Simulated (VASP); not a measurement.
Write the native input for VASP 6.6.1 that does the following.

| Quantity | Value |
| --- | --- |
| Task | single point |
| Functional | PBE |
| Potentials or basis | VASP PAW PBE potentials, release 64 (Nb_sv, H) |
| Cutoff | 520 eV |
| k mesh | 15 × 15 × 15 |
| Occupations | fermi-dirac, width 0.05 eV |
| Spin | no spin polarisation |
| Dipole correction | no |
| Further INCAR settings | ALGO = Fast; EDIFF = 1e-07; NBANDS = 14 |

The structure of NbH2 lies in POSCAR:

```
NbH2
1.0
    0.0000000000      2.2815000000      2.2815000000
    2.2815000000      0.0000000000      2.2815000000
    2.2815000000      2.2815000000      0.0000000000
Nb H
1 2
Direct
    0.0000000000      0.0000000000      0.0000000000
    0.2500000000      0.2500000000      0.2500000000
    0.7500000000      0.7500000000      0.7500000000
```

These files were run (other wordings do the same):

INCAR

```
ALGO = Fast
EDIFF = 1E-7
ENCUT = 520
GGA = PE
ISIF = 2
ISMEAR = -1
LASPH = True
LCHARG = True
LELF = True
LREAL = False
LVHAR = True
LWAVE = False
NBANDS = 14
NELM = 100
PREC = Accurate
SIGMA = 0.05
```

KPOINTS

```
k-points
0
Gamma
  15 15 15
```

Potentials or basis: VASP PAW PBE potentials, release 64 (Nb_sv, H).

Command:

```bash
$ cat potpaw_PBE.64/Nb_sv/POTCAR potpaw_PBE.64/H/POTCAR > POTCAR
$ mpirun -np 1 vasp_std > vasp.out
```

Results of the run:

```yaml
Pressure: -0.8 GPa
Band_gap_on_the_k_mesh: none (metal or under the smearing width)
```

It took 34 s on 1 thread of Intel(R) Xeon(R) Platinum 8488C (Sapphire Rapids), on a shared host, peak memory 0.16 GiB.
